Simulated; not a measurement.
Write the native input for the program that does the following.

```
Task                : band structure
Functional          : r2SCAN
Dispersion          : D3(BJ)
Potentials or basis : all-electron LAPW, non-relativistic
Cutoff              : 361 eV (chosen from the basis error)
Basis error allowed : 0.0005 eV/atom
k mesh              : 10 × 10 × 10
Occupations         : fermi-dirac, width 0.1 eV
Spin                : no spin polarisation
```

Crystal: TaC.

```
Ta C
1.0
     3.14380    0.00000    0.00000
     1.57190    2.72261    0.00000
     1.57190    0.90754    2.56690
Ta C
1 1
Direct
  0.00326 0.00226 0.00204
  0.50446 0.49541 0.50084
```

The cell isn't the ideal one: atoms moved at random, drawn with an rms of 0.02 Å.

One way to write it, as run:

input.yaml

```yaml
crystal:
  lattice: { a: 3.1437967492, b: 3.1437967492, c: 3.1437967492, alpha: 60.0, beta: 60.0, gamma: 60.0 }
  atoms:
    - { symbol: Ta, position: [0.003262, 0.002253, 0.002043] }
    - { symbol: C, position: [0.504455, 0.495417, 0.500837] }
kpoints:
  mp_grid: { grid: [10, 10, 10] }
  band_path:
    path:
      - [0.0, 0.0, 0.0]
      - [0.5, 0.0, 0.5]
      - [0.5, 0.25, 0.75]
      - [0.375, 0.375, 0.75]
      - [0.0, 0.0, 0.0]
      - [0.5, 0.5, 0.5]
      - [0.625, 0.25, 0.625]
      - [0.5, 0.25, 0.75]
    npoints: 12
scf:
  occupations: { method: fermi_dirac, width: 0.1 }
hamiltonian:
  xc: r2scan
  dispersion: d3bj
  pseudopotentials:
    kind: all_electron
    lapw: { basis_error: 0.0005 }
    relativity: none
output:
  forces: true
  stress: true
  eigenvalues: true
```

Potentials or basis: all-electron LAPW, non-relativistic.

Launch:

```sh
$ dft run input.yaml --threads 1 --pin off --max-ram 2560MiB --backend cpu --events-out ev --progress --plain --runs-dir out
```

It gave:

```
Pressure                : 17.8 GPa
Largest force           : 0.286 eV/Å
Band gap along the path : none (metal or under the smearing width)
```

Caveat: relativity is left out, which matters for the heavier elements; spin-orbit coupling is left out, which moves the levels of the heavy elements; pairwise dispersion overbinds metals, which lowers pressure and volume; the dispersion damping was fitted for another functional or another form of the correction.

Wall time 2.2 min on 1 thread of Intel(R) Xeon(R) Platinum 8488C (Sapphire Rapids), on a shared host, peak memory 0.88 GiB.
